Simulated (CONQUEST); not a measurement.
## HgTe (Coloradoite) under changes of volume

One of the cells (33.215 Å³/atom); the others are scaled copies at fixed shape and fractional positions:

```
Hg Te
1.0
     4.54599    0.00000    0.00000
     0.00000    4.54599    0.00000
     0.00000    0.00000    6.42900
Hg Te
2 2
Direct
  0.00000 0.00000 0.00000
  0.50000 0.50000 0.50000
  0.00000 0.50000 0.25000
  0.50000 0.00000 0.75000
```

```yaml
Program: CONQUEST 1.3
Functional: PBE
Potentials_or_basis: PseudoDojo NC PBE, SZ, grid of 48 × 48 × 60 points
k_mesh: 6 × 6 × 4
Occupations: fermi-dirac, width 0.05 eV
Spin: no spin polarisation
```

```tsv
volume (Å³/atom)	energy over the lowest point (meV/atom)	pressure (GPa)
31.223	336.54	18.7
31.887	263.26	16.7
32.551	197.83	14.9
33.215	139.64	13.3
33.880	87.57	11.8
34.544	?	?
35.208	0.00	9.4
```

**Question.** What does the run at 34.544 Å³/atom give?

**Answer.** Energy over the lowest point 41.24 meV/atom; pressure 10.5 GPa.

Worked out: A Birch-Murnaghan fit of order 3 (a polynomial in V^(-2/3)) to the other rows has no minimum within the range. It gives 41.27 meV/atom at 34.544 Å³/atom, against the run's 41.24, and -dE/dV = 10.5 GPa, against 10.5.

Energies are extrapolated to zero smearing.

Caveats: the atomic basis is small; the basis of atomic orbitals isn't converged, which shifts pressures, moduli and gaps; the run breaks the cell's symmetry a little (some runs).

Cost: 7 timed runs behind this (PBE equation of state) took 19 to 23 s of wall time each (median 19 s), on one thread of Intel Xeon Platinum 8259CL (Skylake/Cascade Lake). Launch command: `Conquest`. The hosts were shared with other jobs, which can slow a run.
